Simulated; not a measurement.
## LaNbO4, one structure, two calculations

Cell: a COD entry, ions relaxed with PBE at fixed cell.

Space group I4_1/a:1 (No. 88); a = 5.4001, c = 11.6661 Å.

```csv
site,Wyckoff,site symmetry,x,y,z
La,4b,-4..,0.0000,0.0000,0.5000
Nb,4a,-4..,0.0000,0.0000,0.0000
O,16f,1,0.2449,0.1606,0.0859
```

One atom of each set is listed; the run and its k-mesh use a cell of 12 atoms with edges of 6.97, 6.97, 6.97 Å.

First run. Computed with an electronic-structure code: DFT, PBE, plane waves and PAW, scalar-relativistic, 420 eV cutoff, Γ-centred 5×5×5 k-points, Fermi–Dirac smearing 0.02 eV.

```json
{"site": "La", "V_zz (10²¹ V/m²)": "-5.49", "η": "0.00"}
{"site": "Nb", "V_zz (10²¹ V/m²)": "6.86", "η": "0.00"}
{"site": "O", "V_zz (10²¹ V/m²)": "1.34", "η": "0.41"}
```

Second run. The same atoms and settings, except that the functional is r2SCAN and the cutoff is 500 eV.

(1) What does the second run give?

Results:

(1) 

| site | V_zz | η | change of V_zz |
| --- | --- | --- | --- |
| La | -5.69 | 0.00 | -0.20 |
| Nb | 6.86 | 0.00 | 0.00 |
| O | 1.46 | 0.33 | +0.12 |

The largest change of V_zz is on La, from -5.49 to -5.69. In per cent, |V_zz| changes by +4 on La, 0 on Nb, +10 on O (all sites that start above 0.5).

Without spin–orbit coupling (the program notes it for La and Nb) the gradients can shift by some per cent, and by up to a factor of two, as the program warns.

Timing: of two timed runs behind this (inputs of 12 atoms), the shorter needed 19 s of wall time and the longer 21 s, on one thread of AMD EPYC 9R45 (Zen 5). Launch command: `dft run input.yaml --threads 1 --pin off --max-ram 2560MiB --backend cpu --events-out ev --progress --plain --runs-dir out`. The hosts were shared with other jobs. The program was a development build.
